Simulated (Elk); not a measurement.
**CuAu: Fourier components of the all-electron density**

```
CELL_PARAMETERS angstrom
1.44306 0.83315 4.25617
-1.44306 0.83315 4.25617
0.00000 -1.66630 4.25617
ATOMIC_POSITIONS crystal
Cu 0.50000 0.50000 0.50000
Au 0.00000 0.00000 0.00000
```

Atom numbers follow the list: Cu1, Au2.

The conventional cell has a = 2.886 Å, b = 2.886 Å, c = 12.769 Å, α = 90.00°, β = 90.00°, γ = 120.00°. Cu (atom 1) is surrounded by 6 Au at 2.70 Å and 6 Cu at 2.89 Å. Au (atom 2) has 6 Cu at 2.70 Å and 6 Au at 2.89 Å as nearest neighbours.

Structure from Materials Project entry mp-1225677 (possibly hypothetical), not relaxed further.

Spin–orbit coupling is left out, though it moves levels of the heavy atoms by tenths of an eV or more.

Theory: DFT, PBE, all-electron APW+lo, Dirac cores, scalar-relativistic bands in Elk 11.2.3 with local patches.

Numerical set-up: a Γ-centred 12×12×12 k mesh, Fermi–Dirac smearing of 0.0272 eV, R·Kmax = 8 on the mean sphere radius, lmax = 10, no spin polarisation; no run of a second program bears this one out, and levels, gaps and moments can depend on Elk's basis and start.

|F| is in electrons for the cell listed above (2 atoms), for atoms at rest (no thermal factor, no anomalous dispersion); h k l refer to that cell's reciprocal vectors, one member of each set of equal d and |F|.

List the first reflections with d and |F|.


```csv
h k l,count,d (Å),sin θ/λ (1/Å),F modulus (e)
1 1 1,2,4.2562,0.117,47.35
1 0 0,6,2.4529,0.204,43.64
1 1 0,6,2.3274,0.215,88.51
2 2 2,2,2.1281,0.235,86.13
1 2 1,6,1.9680,0.254,83.96
2 2 1,6,1.7862,0.280,40.43
2 2 3,6,1.4734,0.339,38.20
1 0 -1,6,1.4431,0.346,74.17
3 3 3,2,1.4187,0.352,37.74
2 1 0,12,1.3666,0.366,37.28
3 3 2,6,1.3452,0.372,71.73
1 1 -1,6,1.2438,0.402,36.09
0 2 0,6,1.2264,0.408,68.37
2 3 1,12,1.1944,0.419,67.40
0 2 2,6,1.1637,0.430,66.42
4 3 3,6,1.1371,0.440,65.58
1 1 3,6,1.1225,0.445,34.78
4 4 4,2,1.0640,0.470,63.08
3 4 4,6,1.0528,0.475,33.91
3 3 1,6,1.0310,0.485,33.63
```

What is F(000)?

The number of electrons in the cell, 108.

The Elk run behind this (2 atoms in its input) needed 3.8 min of wall time on one thread (processor not recorded).
